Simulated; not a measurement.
Two states of Cr₂SiO₄

```
Cr Si O
1.0
     0.00000    5.52319    4.74145
     2.81999    0.00000    4.74145
     2.81999    5.52319    0.00000
Cr Si O
4 2 8
Direct
  0.48148 0.48148 0.76852
  0.76852 0.76852 0.48148
  0.51852 0.51852 0.23148
  0.23148 0.23148 0.51852
  0.12500 0.12500 0.12500
  0.87500 0.87500 0.87500
  0.32220 0.13860 0.77460
  0.13860 0.32220 0.26460
  0.26460 0.77460 0.13860
  0.77460 0.26460 0.32220
  0.67780 0.86140 0.22540
  0.86140 0.67780 0.73540
  0.73540 0.22540 0.86140
  0.22540 0.73540 0.67780
```

Level: PBE, with U_eff = 6.2 eV on Cr d (all-electron-ortho-atomic projectors); 420 eV; 4×4×4 Γ-centred mesh; fermi-dirac occupations (width 0.1 eV); the program, fixed geometry.

State A: Cr1 up, Cr2 down, Cr3 down, Cr4 up (collinear spin). State B: Cr1 down, Cr2 up, Cr3 down, Cr4 up (collinear spin).

Task: Compare the two self-consistent states.

Result: They are level within 1 meV an atom.

```tsv
state	free energy (meV/atom)	largest moment in a small sphere (μB)	net moment (μB/cell)	gap on mesh (eV)	pressure (GPa)	largest force (eV/Å)
A	0.5	3.02	0.00	3.67	17.9	0.77
B	0.0	3.02	0.00	3.60	17.9	0.76
```

Origin: a database entry at a rescaled volume. Caveats: atoms or cell far from equilibrium.

Time and hardware: of two timed runs behind this (inputs of 14 atoms), the shorter needed 2.1 min of wall time and the longer 3 min, on 2 threads (processor not recorded). The program was a development build.
